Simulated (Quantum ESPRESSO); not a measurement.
## GaCuSe2 under changes of volume

One of the cells (18.755 Å³/atom); the others are scaled copies at fixed shape and fractional positions:

```
CELL_PARAMETERS angstrom
3.77442 0.00000 0.00000
0.00000 3.77442 0.00000
0.00000 0.00000 5.26589
ATOMIC_POSITIONS crystal
Se 0.50000 0.50000 0.00000
Se 0.00000 0.00000 0.50000
Ga 0.50000 0.50000 0.50000
Cu 0.00000 0.00000 0.00000
```

Measurements of this composition are mostly on another form, of space group No. 122.

```yaml
Program: Quantum ESPRESSO 7.5
Functional: PBE
Potentials_or_basis: SSSP 1.3 efficiency PBE
Cutoff: 952 eV
Density_cutoff: 7619 eV
k_mesh: 7 × 7 × 5
Occupations: fermi-dirac, width 0.05 eV
Spin: no spin polarisation
```

```tsv
volume (Å³/atom)	energy over the lowest point (meV/atom)	pressure (GPa)
17.629	?	?
18.005	8.09	3.4
18.380	2.07	1.6
18.755	0.00	0.0
19.130	1.45	-1.4
19.505	6.04	-2.6
```

Task: What does the run at 17.629 Å³/atom give?

Result: Energy over the lowest point 18.59 meV/atom; pressure 5.4 GPa.

Worked out: A Birch-Murnaghan fit of order 3 (a polynomial in V^(-2/3)) to the other rows has its minimum at 18.78 Å³/atom with B0 = V·E''(V) = 75 GPa and B' = 4.7 at fixed shape and positions, which overstates the stiffness. It gives 18.58 meV/atom at 17.629 Å³/atom, against the run's 18.59, and -dE/dV = 5.5 GPa, against 5.4.

Energies are extrapolated to zero smearing.

Caveats: the run has no spin polarisation.

Timing: 6 timed runs behind this (PBE single point; inputs of 4 atoms) needed 3.2 to 4.2 min of wall time each (median 3.5 min), on one thread of Intel Xeon Platinum 8175M (Skylake/Cascade Lake). Launch command: `OMP_NUM_THREADS=1 pw.x -in pw.in > pw.out`. The hosts were shared, so the times are rough.
